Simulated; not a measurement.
**Forms of Ba₂ZnP₂: one energy to predict**

All numbers below come from an electronic-structure code, DFT PBE, scalar-relativistic, plane waves, PAW. Settings: cutoff 420 eV, Γ-centred meshes spaced at most about 0.3 Å⁻¹, and about 0.25 Å⁻¹ or finer for metals (2π included), Gaussian smearing. No spin polarisation.

All energies are static (0 K, no zero-point motion). Rows are sorted by volume; energies count from the lowest form computed. Coordination counts P atoms around Ba and Zn (those within 1.25 times the shortest such distance or 1.15 times the sum of covalent radii; a plus sign parts nearer from farther groups; the shortest distance is added where it is long for a bond; a slash parts the counts of unlike sites).

```csv
row,form,source,atoms,coordination,V (Å³/atom),gap on mesh (eV),ΔE (meV/atom)
1,Ibam,COD,10,"Ba 6, Zn 4",28.8,0.74,0
2,P4/mbm,invented,10,"Ba 6, Zn 4 from 3.3 Å",29.0,0,198
3,P4_2/mcm,invented,10,"Ba 6, Zn 4",29.1,0.47,?
4,P3m1,invented,5,"Ba 3+1/3+3, Zn 3",31.6,0,157
5,I4/mmm,invented,5,"Ba 5, Zn 2",34.2,0.45,48
```

The cell of row 3:

```cif
data_structure
_symmetry_space_group_name_H-M 'P 1'
_symmetry_Int_Tables_number 1
_cell_length_a 6.7120
_cell_length_b 6.7120
_cell_length_c 6.4644
_cell_angle_alpha 90.000
_cell_angle_beta 90.000
_cell_angle_gamma 90.000
_cell_volume 291.23
loop_
_atom_site_label
_atom_site_type_symbol
_atom_site_fract_x
_atom_site_fract_y
_atom_site_fract_z
_atom_site_occupancy
Ba1 Ba 0.78191 0.78191 0.50000 1
Ba2 Ba 0.21809 0.21809 0.50000 1
Ba3 Ba 0.78191 0.21809 0.00000 1
Ba4 Ba 0.21809 0.78191 0.00000 1
Zn1 Zn 0.50000 0.50000 0.75000 1
Zn2 Zn 0.50000 0.50000 0.25000 1
P1 P 0.29481 0.29481 0.00000 1
P2 P 0.70519 0.70519 0.00000 1
P3 P 0.29481 0.70519 0.50000 1
P4 P 0.70519 0.29481 0.50000 1
```

Question: How far above the lowest form does the open row lie?

Answer: 54 meV/atom, which puts it above row 5 and below row 4. Counting P atoms around Ba and Zn, row 3 and the lowest form (row 1) both have Ba 6, Zn 4.

The lowest form is a structure that the Crystallography Open Database (COD) lists.

Kohn–Sham gaps at this level usually fall short of measured ones. Cells relaxed within their symmetry can be saddle points. Some types were kept out of the candidates beforehand, so the set may lack a known form.
